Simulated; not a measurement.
**Structures of NaBF4: which is lowest?**

Plane-wave DFT with scalar-relativistic PAW potentials, cutoff 420 eV, Γ-centred meshes chosen by cell and gap, Gaussian smearing with energies taken to zero width. Every cell was relaxed (cell and atoms) in a run of its own, within the symmetry of its start. Functional: PBE.

Relaxed structures (starts from databases or built by putting these elements on another compound's sites):
A. I4_1/amd, 12 atoms in the computed cell, a = 7.040 Å, c = 6.036 Å; sites (symmetry × multiplicity) Na -4m2 × 4, B -4m2 × 4, F .m. × 16; start: built
B. Cmcm, 12 atoms in the computed cell, a = 6.967 Å, b = 6.349 Å, c = 6.954 Å; sites (symmetry × multiplicity) Na m2m × 4, B m2m × 4, F ..m × 8 + m.. × 8; start: database

Q: Rank them by energy. Could pressure change the order?

A:
| structure | group | E − E(lowest) (meV/atom) | V (Å³/atom) | gap on mesh (eV) |
| --- | --- | --- | --- | --- |
| B | Cmcm | 0.0 | 12.82 | 7.77 |
| A | I4_1/amd | 12.5 | 12.46 | 7.86 |

B is lowest, 12 meV/atom under A. The two lowest differ in volume by under 3 %, too little for a first-order estimate of what pressure does to that pair (other pairs aren't weighed here); with rigid cells even 3 % in favour of the higher one would need about 5 GPa. Other structures may lie lower than all of these, and vibrations aren't counted.

Time and hardware: of two timed runs behind this (PBE cell relaxation; inputs of 12 atoms), the shorter took 54 s of wall time and the longer 3.9 min, on one thread of Arm Neoverse N1 or Arm Neoverse V1. Launch command: `dft run input.yaml --threads 1 --pin off --max-ram 2560MiB --backend cpu --events-out ev --progress --plain --runs-dir out`. The hosts were shared, and the program was a development build.
